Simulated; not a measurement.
# A failed SCF run of Cr$_{2}$O$_{3}$

We look at Cr$_{2}$O$_{3}$: an experimental structure (space group R-3c), with 10 atoms per cell. Sizeable forces remain on the atoms, so the positions aren't those of the computed minimum. Source: COD entry 9014269; the sample's temperature and pressure aren't taken into account, and it need not be the stable phase.

Theory: DFT, PBE, PAW, plane waves, scalar-relativistic.

```yaml
crystal:
  lattice:
    - [2.46164938, 1.42123393, 4.49843]
    - [-2.46164938, 1.42123393, 4.49843]
    - [0.0, -2.84246786, 4.49843]
  atoms:
    - { symbol: Cr, position: [0.3477, 0.3477, 0.3477], spin: 3.0 }
    - { symbol: Cr, position: [0.1523, 0.1523, 0.1523], spin: -3.0 }
    - { symbol: Cr, position: [0.6523, 0.6523, 0.6523], spin: -3.0 }
    - { symbol: Cr, position: [0.8477, 0.8477, 0.8477], spin: 3.0 }
    - { symbol: O, position: [0.5522, 0.9478, 0.25] }
    - { symbol: O, position: [0.25, 0.5522, 0.9478] }
    - { symbol: O, position: [0.9478, 0.25, 0.5522] }
    - { symbol: O, position: [0.4478, 0.0522, 0.75] }
    - { symbol: O, position: [0.75, 0.4478, 0.0522] }
    - { symbol: O, position: [0.0522, 0.75, 0.4478] }
magnetization:
  spin_polarized: true
hamiltonian:
  xc: pbe
  pseudopotentials: { kind: paw }
basis:
  ecutwfc: 420
kpoints:
  mp_grid: { grid: [4, 4, 4] }
scf:
  occupations: { method: fermi_dirac, width: 0.02 }
  lower_state_search: "off"
  max_iter: 10
output:
  forces: true
  stress: true
```

The starting density is a sum of atomic densities.

A semilocal functional without U tends to delocalise d and f electrons, and can give a metal where the real compound is an insulator. Gaps of semilocal functionals run low against measured ones. Only one magnetic start was run, with no search, so the state need not be the lowest.

The run was started with:
```sh
dft run input.yaml --threads 2 --pin off --max-ram 5120MiB --backend cpu --events-out ev --progress --plain --runs-dir out
```

Wall time and machine: 9.4 s on 2 threads of Arm Neoverse V2, on a shared host, peak memory 0.39 GiB.

```tsv
iteration	Harris–Foulkes energy + 16919 (eV)	largest residual (eV)	M (μB)	absolute moment (μB)
1	0.1527	2.78e+00	0.00	11.09
2	-0.4035	7.65e-01	0.00	11.23
3	-1.3422	4.68e-01	0.00	11.30
4	-1.3924	1.25e-02	0.00	11.36
5	-1.4002	2.65e-03	0.00	11.35
6	-1.4017	2.75e-04	0.00	11.35
7	-1.4018	8.27e-05	0.00	11.35
8	-1.4018	6.84e-05	0.00	11.35
9	-1.4018	5.88e-06	0.00	11.35
10	-1.4018	2.62e-07	0.00	11.35
```

The run ends with: did not converge after 10 iterations: dr2 = 2.62e-7 (threshold 1.00e-7), under the density mixer `msr1`, which `scf.mixing.algorithm: auto` chose by the deck's other keys (type `scf.mixing.algorithm: msr1` to keep it) [...]

Task: What is the cause, and what cures it?

Result: The run is cut off after 10 iterations, too early to settle (residual 2.8e+00 eV at the start, 2.6e-07 eV at the end). The setting at fault is “iteration limit 10”: with the default settings (MSR1 mixing, preconditioner Resta) the same cell converges in 11 iterations, antiferromagnetic, site moments Cr1 2.23, Cr2 -2.23, Cr3 -2.23, Cr4 2.23 μB, total 0.00 μB per cell, a gap of 1.66 eV on the k-mesh. The iteration limit is simply too low. Changes that cure it: iteration limit raised to 200 (11 iterations).
